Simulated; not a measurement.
Write the native input for the program that does the following.

- Task: relaxation of cell and atoms
- Functional: RPBE
- Dispersion: D4
- Potentials or basis: built-in PAW
- Cutoff: 420 eV (not typed: the program's choice for these potentials)
- k mesh: 5 × 5 × 5
- Occupations: fermi-dirac, width 0.05 eV
- Spin: no spin polarisation

ZrO2:

```
CELL_PARAMETERS angstrom
5.14870 0.00000 0.00000
0.00000 5.20230 0.00000
-0.84776 0.00000 5.25516
ATOMIC_POSITIONS crystal
Zr 0.27620 0.46030 0.70900
Zr 0.72380 0.96030 0.79100
Zr 0.72380 0.53970 0.29100
Zr 0.27620 0.03970 0.20900
O 0.06940 0.16850 0.84630
O 0.93060 0.66850 0.65370
O 0.93060 0.83150 0.15370
O 0.06940 0.33150 0.34630
O 0.44900 0.74410 0.97920
O 0.55100 0.24410 0.52080
O 0.55100 0.25590 0.02080
O 0.44900 0.75590 0.47920
```

The input as run:

input.yaml

```yaml
crystal:
  lattice:
    - [5.1487, 0.0, 0.0]
    - [0.0, 5.2023, 0.0]
    - [-0.8477618041, 0.0, 5.2551587544]
  atoms:
    - { symbol: Zr, position: [0.2762, 0.4603, 0.709] }
    - { symbol: Zr, position: [0.7238, 0.9603, 0.791] }
    - { symbol: Zr, position: [0.7238, 0.5397, 0.291] }
    - { symbol: Zr, position: [0.2762, 0.0397, 0.209] }
    - { symbol: O, position: [0.0694, 0.1685, 0.8463] }
    - { symbol: O, position: [0.9306, 0.6685, 0.6537] }
    - { symbol: O, position: [0.9306, 0.8315, 0.1537] }
    - { symbol: O, position: [0.0694, 0.3315, 0.3463] }
    - { symbol: O, position: [0.449, 0.7441, 0.9792] }
    - { symbol: O, position: [0.551, 0.2441, 0.5208] }
    - { symbol: O, position: [0.551, 0.2559, 0.0208] }
    - { symbol: O, position: [0.449, 0.7559, 0.4792] }
hamiltonian:
  xc: rpbe
  pseudopotentials: { kind: paw }
  dispersion: d4
kpoints:
  mp_grid: { grid: [5, 5, 5] }
scf:
  occupations: { method: fermi_dirac, width: 0.05 }
output:
  forces: true
  stress: true
relax:
  f_tol: 0.01
  max_steps: 40
  cell: { stress_tol: 0.05 }
```

Potentials or basis: built-in PAW.

Launch:

```sh
$ dft run input.yaml --threads 4 --pin off --max-ram 11264MiB --backend cpu --events-out ev --progress --plain --runs-dir out
```

Results of the run:

```yaml
Relaxed_volume: 11.75 Å³/atom
Relaxed_cell: a = 5.133 Å, b = 5.246 Å, c = 5.303 Å, α = 90.00°, β = 99.05°, γ = 90.00°
Space_group_after_relaxing_to_0.05_Å: P2_1/c (No. 14)
Energy_gained_by_relaxing: 1.6 meV/atom
Ionic_steps: 10
Pressure_after_relaxing: 0.0 GPa
Band_gap_on_the_k_mesh: 3.77 eV
```

Caveat: odd divisions of the mesh miss points on the zone boundary, where band edges often lie, so the gap on the mesh can be too wide; the plane-wave basis is chosen anew once the cell has moved, so the energies of steps on either side of that aren't comparable; the pressure holds a Pulay correction of +0.6 GPa for the finite cutoff; the PAW data sets come from PBE, with cores solved anew for the run's functional, which leaves a small shift of forces and pressure.

It took 2.2 min on 4 threads of Intel(R) Xeon(R) Processor @ 2.50GHz (Skylake/Cascade Lake) (shared host), peak memory 0.71 GiB.
